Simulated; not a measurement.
# HfPRu (P-62m): band structure with LDA

Aim: the band structure of HfPRu with LDA.

Program: an electronic-structure code. These are calculated values, not measurements. Logs are shortened: lines on timing, memory, paths and dates and some standing lists are left out, and cuts for length are marked.

## 1. The crystal as given

The structure is hexagonal, space group P-62m (No. 189). The conventional cell has a = 6.398 Å, b = 6.398 Å, c = 3.767 Å, α = 90.00°, β = 90.00°, γ = 120.00°. Around Hf (site symmetry m2m) lie 5 P at 2.66 to 2.69 Å and 6 Ru at 2.86 to 2.99 Å. Ru (site symmetry m2m) is surrounded by 4 P at 2.46 Å and 2 Ru at 2.73 Å. Around P (site symmetry -62m) lie 6 Ru at 2.46 Å and 3 Hf at 2.66 Å. P (site symmetry -6) has 3 Ru at 2.46 Å and 6 Hf at 2.69 Å as nearest neighbours.

The cell comes from a database or a generator and needn't be the stable form of this composition.

## 2. Band structure, LDA

The input, input.yaml:

```yaml
crystal:
  lattice:
    - [6.3982067545, 0.0, 0.0]
    - [-3.1991033773, 5.5410095881, 0.0]
    - [0.0, 0.0, 3.76748512]
  atoms:
    - { symbol: Hf, position: [0.58351356, 0.0, 0.5] }
    - { symbol: Hf, position: [0.41648644, 0.41648644, 0.5] }
    - { symbol: Hf, position: [0.0, 0.58351356, 0.5] }
    - { symbol: Ru, position: [0.0, 0.2464013, 0.0] }
    - { symbol: Ru, position: [0.7535987, 0.7535987, 0.0] }
    - { symbol: Ru, position: [0.2464013, 0.0, 0.0] }
    - { symbol: P, position: [0.0, 0.0, 0.5] }
    - { symbol: P, position: [0.3333333333, 0.6666666667, 0.0] }
    - { symbol: P, position: [0.6666666667, 0.3333333333, 0.0] }
hamiltonian:
  xc: lda
  pseudopotentials: { kind: paw }
kpoints:
  mp_grid: { grid: [5, 5, 7] }
  band_path:
    path:
      - [[0.0, 0.0, 0.0], [0.5, 0.0, 0.0], [0.3333333333, 0.3333333333, 0.0], [0.0, 0.0, 0.0], [0.0, 0.0, 0.5], [0.5, 0.0, 0.5], [0.3333333333, 0.3333333333, 0.5], [0.0, 0.0, 0.5]]
      - [[0.5, 0.0, 0.5], [0.5, 0.0, 0.0]]
      - [[0.3333333333, 0.3333333333, 0.0], [0.3333333333, 0.3333333333, 0.5]]
    npoints: 10
scf:
  occupations: { method: fermi_dirac, width: 0.05 }
  n_extra_bands: 22
output:
  forces: true
  stress: true
  eigenvalues: true
  fatbands: true
  write_density: true
  write_potential: true
  elf: true
  volumetric_format: npy
```

Potentials or basis: built-in PAW.

Launch:

```bash
$ dft run input.yaml --threads 4 --pin off --max-ram 11264MiB --backend cpu --events-out ev --progress --plain --runs-dir out
```

Log:

```text
Warning: RAYON_NUM_THREADS=4 ignored (pool sized by the plan → 4); use --threads N
scf.n_extra_bands = 22 over 71 filled bands (N_el = 141.0): the run solves 93 bands
Engine: dft, x86_64-unknown-linux-gnu
Pseudopotentials: kind: paw
Pseudopotential: Hf, paw, valence charge 26, recommended cutoff 420 eV (normal), Hf.paw
Pseudopotential: Ru, paw, valence charge 16, recommended cutoff 420 eV (normal), Ru.paw
Pseudopotential: P, paw, valence charge 5, recommended cutoff 420 eV (normal), P.paw
Functional definition: SPW92
  exchange = slater_x
  correlation = pw_c
Crystal: 9 atoms, lattice volume = 133.567 Å³
Basis set: ecut = 420 eV, 2641 PW (Γ)
Bands: 93, of which v1, the nominal top of the filled ones, is band 71 counted from 1 (70 counted from 0)
Symmetry: 12 space group operations
Space group: P-62m (ITA 189), of the structure as read, at distance tolerance 5.1e-5 Å
k-points: 20 of 175 (time reversal used)
Non-local potential: Hf, projectors of the file, l = 0: 3, l = 1: 2, l = 2: 2, l = 3: 3
Non-local potential: Ru, projectors of the file, l = 0: 3, l = 1: 2, l = 2: 2, l = 3: 1
Non-local potential: P, projectors of the file, l = 0: 2, l = 1: 2, l = 2: 2
PAW form: soft (Blöchl's): semilocal exchange-correlation on the pseudo side does not see the compensation charge
PAW frozen core: Hf, regenerated for the run's functional, and the local potential with it (the file was generated under x = pbe(κ = 0.804, μ = 0.2195149727645171), c = pbe(β = 0.06672455060314922))
PAW frozen core: Ru, regenerated for the run's functional, and the local potential with it (the file was generated under x = pbe(κ = 0.804, μ = 0.2195149727645171), c = pbe(β = 0.06672455060314922))
PAW frozen core: P, regenerated for the run's functional, and the local potential with it (the file was generated under x = pbe(κ = 0.804, μ = 0.2195149727645171), c = pbe(β = 0.06672455060314922))
PAW one-centre angular grid: Hf, 590 points (default); XC on 64 Gauss nodes
PAW one-centre angular grid: Ru, 590 points (default); XC on 64 Gauss nodes
PAW one-centre angular grid: P, 110 points (default); XC on 64 Gauss nodes
Initial density: superposition of atomic densities (neutral atoms: chi_scale 0, normalization atom), corrected by the library's trained network
Initial wavefunctions: pseudopotential atomic-orbital guess
Functional: x = slater, c = lda
SCF iter   1: F=—  HF=-65893.658026 eV  |F-HF|=—  |Δ(HF+E_count)|=         —  Δρ=7.49e-3  dr2=8.06e-2  ethr=1.77e-3  ⟨swp⟩=5.7  Hψ=6554  notcnv=0  defer=47
preconditioner: auto → Kerker (q_TF=auto, 2.753 Å⁻¹)  [metal: Δε(μ)=0.012 eV  Ē_g=15.700 eV  σ=0.050 eV  W_gap=0.06  n_scr=44 (ndim 8)  ℏωp=33.9 eV  f_vac=0.000  D(μ)=6.75/eV (n_scr^D=68)]
SCF iter   2: F=—  HF=-65893.650970 eV  |F-HF|=—  |Δ(HF+E_count)|=   7.06e-3  Δρ=4.33e-3  dr2=2.91e-2  ethr=5.71e-5  ⟨swp⟩=1.4  Hψ=2149  notcnv=0  defer=101
SCF iter   3: F=—  HF=-65893.649154 eV  |F-HF|=—  |Δ(HF+E_count)|=   1.82e-3  Δρ=1.15e-3  dr2=2.92e-3  ethr=2.06e-5  ⟨swp⟩=2.0  Hψ=2504  notcnv=0  defer=101
SCF iter   4: F=—  HF=-65893.646556 eV  |F-HF|=—  |Δ(HF+E_count)|=   2.60e-3  Δρ=5.79e-4  dr2=5.02e-4  ethr=2.07e-6  ⟨swp⟩=2.0  Hψ=2957  notcnv=0  defer=101
SCF iter   5: F=—  HF=-65893.646419 eV  |F-HF|=—  |Δ(HF+E_count)|=   1.37e-4  Δρ=1.46e-4  dr2=2.28e-5  ethr=3.56e-7  ⟨swp⟩=2.0  Hψ=3001  notcnv=0  defer=101
SCF iter   6: F=—  HF=-65893.646401 eV  |F-HF|=—  |Δ(HF+E_count)|=   1.80e-5  Δρ=3.17e-5  dr2=1.19e-6  ethr=1.62e-8  ⟨swp⟩=2.2  Hψ=3023  notcnv=0  defer=101
SCF iter   7: F=-65893.646400 eV  HF=-65893.646400 eV  |F-HF|=7.74e-8  |Δ(HF+E_count)|=   4.66e-7  Δρ=6.60e-6  dr2=8.94e-8  ethr=7.09e-11  ⟨swp⟩=12.0  Hψ=13969  notcnv=0
SCF 1 converged in 7 iterations: F = -65893.646400 eV  dr2 = 8.94e-8
NSCF: frozen V_eff on 93 k-points
SCF converged after 7 iterations
Free energy (F): -65893.646400 eV
Harris-Foulkes:  -65893.646400 eV  (|F-HF|=7.74e-8)
Internal energy: -65893.593718 eV  (E = F + TS)
E sigma→0 (E₀):  -65893.620059 eV
Entropy (-TS):   -0.052683 eV (-5.854 meV/atom)
Fermi energy:    20.974045 eV
--- Per-component energies (eV) ---
  E_band       = 88.139128
  E_kinetic    = 3052.597057
  E_local      = -20097.698987  (includes V_loc(G=0)·N_el)
  E_nonlocal   = -2548.012210
  E_hartree    = 8924.378443
  E_xc         = -1656.105314
  E_vxc        = -1714.305871  (∫ρ·V_xc dr)
  E_paw        = -31701.525638  (= ΣΔE_a)
  E_vpaw       = 3546.788718  (= ΣTr[D̂ρ^β])
  E_aug_tail   = -0.000656  (compensation charges beyond the density's cutoff)
  E_ewald      = -21876.665250
  E_core_change = 9.438837  (= ΣΔE_core)
  E_smearing   = -0.052683  (= −TS)
  E_closure    = 0.000000  (closes the sum)
  Σ components = -65893.646400   (vs F -65893.646400, Δ=0.00e0)
--- Forces (eV/Å), atoms counted from 1 ---
  atom   1  Hf     0.03439570     0.00000000     0.00000000
  atom   2  Hf    -0.01719785    -0.02978755     0.00000000
  atom   3  Hf    -0.01719785     0.02978755     0.00000000
  atom   4  Ru     0.07157186    -0.12396610     0.00000000
  atom   5  Ru     0.07157186     0.12396610     0.00000000
  atom   6  Ru    -0.14314372    -0.00000000     0.00000000
  atom   7  P      0.00000000     0.00000000     0.00000000
  atom   8  P     -0.00000000     0.00000000     0.00000000
  atom   9  P     -0.00000000    -0.00000000     0.00000000
  max |Σ_I F_I| component: 3.70e-17 eV/Å
--- Stress (GPa, compression-positive) ---
       -7.769464       0.000000       0.000000
        0.000000      -7.769464       0.000000
        0.000000       0.000000      -7.495462
  P = ⅓ Tr σ = -7.6781 GPa (-76.781 kbar)
--- Band table (eV; the first three rows and the last of 20) ---
  k-point 0: bands = ["-51.5737", "-51.5356", "-51.5356", "-41.1426", "-41.1265", "-41.1265", "-22.0293", "-21.7991", "-21.7991", "-21.6309", "-21.6309", "-21.5821", "-21.5371", "-21.4895", "-21.4895", "-10.0904", "-9.9245", "-9.9245", "-9.8913", "-9.8495", "-9.8495", "-9.7679", "-9.7145", "-9.7145", "7.6547", "8.7269", "8.8197", "8.8197", "8.8201", "8.8400", "8.8400", "8.8442", "8.8442", "8.8517", "8.8571", "8.8571", "8.8588", "8.8588", "8.8588", "8.8592", "8.8605", "8.8605", "8.8642", "8.8642", "8.8660", "8.8704", "9.1428", "9.9012", "14.3275", "14.3275", "14.8335", "15.1634", "15.1634", "15.8675", "16.2214", "16.5817", "16.5817", "17.3356", "17.3356", "17.9442", "18.0595", "18.0595", "18.5364", "18.6493", "18.6493", "18.7898", "18.7898", "20.4925", "20.9108", "20.9108", "20.9898", "21.3590", "21.7790", "21.9201", "21.9201", "22.5741", "22.5741", "23.4774", "24.0373", "24.0373", "24.3590", "24.5681", "24.5701", "24.6782", "24.6782", "26.4922", "26.4922", "26.5335", "27.4672", "28.0580", "28.0580", "29.3798", "29.8858"]
  k-point 1: bands = ["-51.5736", "-51.5355", "-51.5355", "-41.1423", "-41.1262", "-41.1262", "-22.0287", "-21.7995", "-21.7995", "-21.6304", "-21.6304", "-21.5817", "-21.5400", "-21.4930", "-21.4930", "-10.0874", "-9.9213", "-9.9213", "-9.9130", "-9.8646", "-9.8646", "-9.7679", "-9.7135", "-9.7135", "7.8597", "8.7330", "8.8105", "8.8226", "8.8226", "8.8385", "8.8385", "8.8441", "8.8455", "8.8455", "8.8562", "8.8565", "8.8565", "8.8568", "8.8568", "8.8612", "8.8612", "8.8641", "8.8650", "8.8650", "8.8658", "8.8772", "9.2196", "9.8030", "14.5445", "14.5445", "14.7644", "15.2900", "15.2900", "15.8909", "15.9648", "16.4354", "16.4354", "17.3084", "17.3084", "17.6540", "17.6540", "17.7058", "18.3810", "18.6163", "18.6163", "19.3991", "19.3991", "20.6077", "20.8596", "21.0060", "21.0060", "21.4506", "21.7622", "21.7622", "22.1625", "22.6604", "22.6604", "22.9280", "23.5813", "23.5813", "24.0138", "24.7433", "24.9763", "24.9763", "25.8981", "26.4390", "26.7610", "26.7610", "27.9855", "27.9855", "28.6131", "29.0930", "29.0930"]
  k-point 2: bands = ["-51.5733", "-51.5352", "-51.5352", "-41.1417", "-41.1253", "-41.1253", "-22.0275", "-21.8002", "-21.8002", "-21.6294", "-21.6294", "-21.5809", "-21.5467", "-21.5008", "-21.5008", "-10.0807", "-9.9612", "-9.9143", "-9.9143", "-9.8981", "-9.8981", "-9.7678", "-9.7111", "-9.7111", "8.3638", "8.7523", "8.7939", "8.8292", "8.8292", "8.8352", "8.8352", "8.8384", "8.8473", "8.8482", "8.8482", "8.8525", "8.8525", "8.8566", "8.8566", "8.8622", "8.8622", "8.8655", "8.8667", "8.8667", "8.8669", "8.9231", "9.3844", "9.5910", "14.5491", "14.9514", "15.0584", "15.0584", "15.4776", "15.4776", "16.0607", "16.0607", "16.1751", "17.4351", "17.4351", "17.5306", "17.5570", "17.5570", "18.4525", "18.7094", "18.7094", "19.6460", "19.6460", "20.1042", "20.7252", "20.9016", "20.9016", "21.4925", "21.9006", "21.9006", "22.1619", "22.6591", "22.6591", "23.0318", "23.1033", "23.1033", "25.0326", "25.4503", "25.7250", "25.7250", "26.0152", "26.0152", "26.2243", "27.3812", "27.8103", "27.8103", "29.3344", "29.7157", "29.7157"]
  k-point 19: bands = ["-51.5730", "-51.5351", "-51.5351", "-41.1345", "-41.1312", "-41.1247", "-22.0251", "-21.7998", "-21.7976", "-21.6337", "-21.6317", "-21.5776", "-21.5556", "-21.5059", "-21.5050", "-9.9902", "-9.9658", "-9.9527", "-9.9319", "-9.9309", "-9.8490", "-9.7911", "-9.7841", "-9.7367", "8.7443", "8.7449", "8.7547", "8.8266", "8.8286", "8.8353", "8.8355", "8.8380", "8.8403", "8.8442", "8.8449", "8.8479", "8.8548", "8.8581", "8.8586", "8.8593", "8.8617", "8.8642", "8.8658", "8.8803", "8.8807", "9.2510", "9.4605", "9.5035", "13.7410", "14.2066", "14.5021", "15.6087", "15.6406", "15.9296", "16.0651", "16.2615", "16.3327", "17.6725", "18.0038", "18.0040", "18.1357", "18.1469", "18.4189", "18.4729", "18.8377", "18.9349", "19.2651", "19.4391", "19.4887", "20.1359", "20.1492", "21.5186", "22.2073", "22.9894", "23.1379", "23.2756", "23.5040", "23.5862", "24.2676", "24.2829", "24.5502", "25.2218", "25.2225", "25.4868", "25.8805", "26.2642", "26.7234", "27.0818", "27.4069", "27.6028", "27.8792", "28.2468", "28.9286"]
```

Run time: 63 s. Hardware: 4 threads of Intel Xeon at 2.50GHz (Skylake/Cascade Lake), shared host; peak memory 1.1 GiB.

Results:

| Property | Result |
| --- | --- |
| Free energy | -65893.6464 eV |
| Pressure | -7.7 GPa |
| Largest force | 0.143 eV/Å |
| Band gap on the k mesh | none (metal or under the smearing width) |

Forces on the atoms (eV/Å):
```
Hf   0.034  0.000  0.000
Hf  -0.017 -0.030  0.000
Hf  -0.017  0.030  0.000
Ru   0.072 -0.124  0.000
Ru   0.072  0.124  0.000
Ru  -0.143  0.000  0.000
P    0.000  0.000  0.000
P    0.000  0.000  0.000
P    0.000  0.000  0.000
```

Levels at the corners of the path, in eV from the Fermi level:
| point | band 67 | band 68 | band 69 | band 70 | band 71 | band 72 | band 73 | band 74 | band 75 | band 76 |
| --- | --- | --- | --- | --- | --- | --- | --- | --- | --- | --- |
| Γ | -2.18 | -0.48 | -0.06 | -0.06 | 0.02 | 0.38 | 0.80 | 0.95 | 0.95 | 1.60 |
| M | -1.46 | -1.26 | -0.55 | -0.52 | -0.17 | 0.00 | 1.02 | 1.08 | 1.64 | 1.71 |
| K | -1.02 | -1.02 | -0.78 | -0.78 | -0.51 | 0.47 | 0.74 | 0.74 | 1.04 | 2.39 |
| Γ | -2.18 | -0.48 | -0.06 | -0.06 | 0.02 | 0.38 | 0.80 | 0.95 | 0.95 | 1.60 |
| A | -1.48 | -1.48 | -1.19 | -0.79 | -0.79 | 0.53 | 1.36 | 1.36 | 1.56 | 1.56 |
| L | -1.62 | -1.59 | -1.50 | -1.12 | -1.03 | 0.52 | 1.14 | 2.15 | 2.21 | 2.33 |
| H | -1.57 | -1.57 | -1.55 | -1.08 | -1.08 | 0.55 | 1.31 | 2.26 | 2.26 | 2.51 |
| A | -1.48 | -1.48 | -1.19 | -0.79 | -0.79 | 0.53 | 1.36 | 1.36 | 1.56 | 1.56 |
| L | -1.62 | -1.59 | -1.50 | -1.12 | -1.03 | 0.52 | 1.14 | 2.15 | 2.21 | 2.33 |
| M | -1.46 | -1.26 | -0.55 | -0.52 | -0.17 | 0.00 | 1.02 | 1.08 | 1.64 | 1.71 |
| K | -1.02 | -1.02 | -0.78 | -0.78 | -0.51 | 0.47 | 0.74 | 0.74 | 1.04 | 2.39 |
| H | -1.57 | -1.57 | -1.55 | -1.08 | -1.08 | 0.55 | 1.31 | 2.26 | 2.26 | 2.51 |

Caveat: spin-orbit coupling is left out, which moves the levels of the heavy elements; the PAW data sets come from PBE, with cores solved anew for the run's functional, which leaves a small shift of forces and pressure.
